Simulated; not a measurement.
The system is Li2O.

```
CELL_PARAMETERS angstrom
0.00000 2.32685 2.32685
2.32685 0.00000 2.32685
2.32685 2.32685 0.00000
ATOMIC_POSITIONS crystal
O 0.00000 0.00000 0.00000
Li 0.25000 0.25000 0.25000
Li 0.75000 0.75000 0.75000
```

The cell comes from a database or a generator and needn't be the stable form of this composition.

Base run:

- Program: an electronic-structure code
- Functional: PBE
- Potentials or basis: all-electron LAPW, scalar-relativistic
- Cutoff: 254 eV (chosen from the basis error)
- Basis error allowed: 0.002 eV/atom
- k mesh: 10 × 10 × 10
- Occupations: fermi-dirac, width 0.05 eV
- Spin: no spin polarisation

Its results: band gap on the k mesh 4.94 eV, indirect (least direct gap 5.10 eV); pressure -1.4 GPa.

Problem. The run is repeated on the same cell with these changes: functional from PBE to r2SCAN. What comes out?

Solution. Band gap on the k mesh 5.66 eV, indirect (least direct gap 5.80 eV); pressure -4.1 GPa.

r2SCAN gives the wider gap, since meta-GGAs in the generalised Kohn-Sham scheme recover part of the derivative discontinuity.

Wall time of the runs with 3 atoms in the input: PBE band structure, 2.9 s; r2SCAN band structure, 3.6 s. They ran on 2 threads of Arm Neoverse V1. This isn't a like-for-like benchmark. The hosts were shared, and the program was a development build.
